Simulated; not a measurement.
**Epitaxial strain in Ti: moduli and critical thickness**

Method: DFT PBEsol, scalar-relativistic, plane waves, PAW. Settings: 420 eV cutoff, 12×12×18 k-mesh, Gaussian smearing of 0.10 eV, no spin polarisation.

Reference structure (relaxed):

```
Ti
1.0
     4.51529    0.00000    0.00000
    -2.25765    3.91036    0.00000
     0.00000    0.00000    2.79879
Ti
3
Direct
  0.00000 0.00000 0.00000
  0.33333 0.66667 0.50000
  0.66667 0.33333 0.50000
```

The a-b plane is strained alike in both directions, as on a substrate, while c and the atoms relax within the symmetry that the strain leaves. Stress is positive in compression; energies are free energies at the smearing used, per atom. In a metal the modulus and the response of c depend on the k mesh and the smearing, and in simple metals such as Al they can be off by tens of per cent.

| strain (%) | c (Å) | σ in plane (GPa) | ΔE (meV/atom) |
| --- | --- | --- | --- |
| -3.0 | 2.8409 | 8.62 | 25.49 |
| -2.0 | 2.8260 | 5.59 | 11.10 |
| -1.0 | 2.8121 | 2.69 | 2.68 |
| +0.0 | 2.7988 | -0.05 | 0.00 |
| +1.0 | 2.7870 | -2.66 | 2.83 |
| +2.0 | 2.7758 | -5.13 | 10.94 |
| +3.0 | 2.7655 | -7.47 | 24.10 |

Question: Get the biaxial modulus twice, from the stresses and from the energies of the innermost pair.

Answer: From stress: M = −Δσ/Δε = (2.69 − (-2.66)) / 0.020 = 268 GPa. Two in-plane directions each store σε/2, so the energy density is Mε²: M = (mean ΔE)/(V ε²) = 2.75 meV / (16.472 Å³ × 0.010²) × 0.16022 GPa Å³/meV = 268 GPa. The two agree.

Question: How well does Mε², with M from the stresses, predict the outermost points?

Answer: 24.8 meV predicted against 25.5 computed at -3.0 %; 24.8 meV predicted against 24.1 computed at +3.0 %. The departures hold terms beyond second order and the noise of the energies.

Question: How does c respond, and up to what thickness can a film with 1 % or 2 % misfit stay coherent on a thick substrate?

Answer: c answers with ε_c = −0.45 ε. In an isotropic solid that ratio is 2ν/(1 − ν), so ν = r/(2 + r) = 0.18. A film of thickness h stores Mε²h per area, 26.8 mJ/m² per nm at 1 %. The Matthews–Blakeslee balance for pure edge misfit dislocations, h = b/(8πf(1 + ν)) × (ln(h/b) + 1), with b taken as the in-plane vector a = 4.52 Å, solved by iteration, gives 5.2 nm at f = 1 % and 1.8 nm at 2 %. This is an isotropic estimate in which the moduli cancel; the real Burgers vector, glide system, anisotropy and slow kinetics can shift it by a factor of a few, mostly upward.

This form isn't the element's structure at ambient conditions.

Wall times with 3 atoms in the input, where recorded: PBEsol single point, 11 s on one thread of Intel Xeon Platinum 8259CL (Skylake/Cascade Lake); PBEsol cell relaxation (6 runs), 85 s to 1.8 min each on one thread of AMD EPYC (Zen 3). Launch command: `dft run input.yaml --threads 1 --pin off --max-ram 2560MiB --backend cpu --events-out ev --progress --plain --runs-dir out`. This isn't a like-for-like benchmark. The hosts were shared, and the program was a development build.
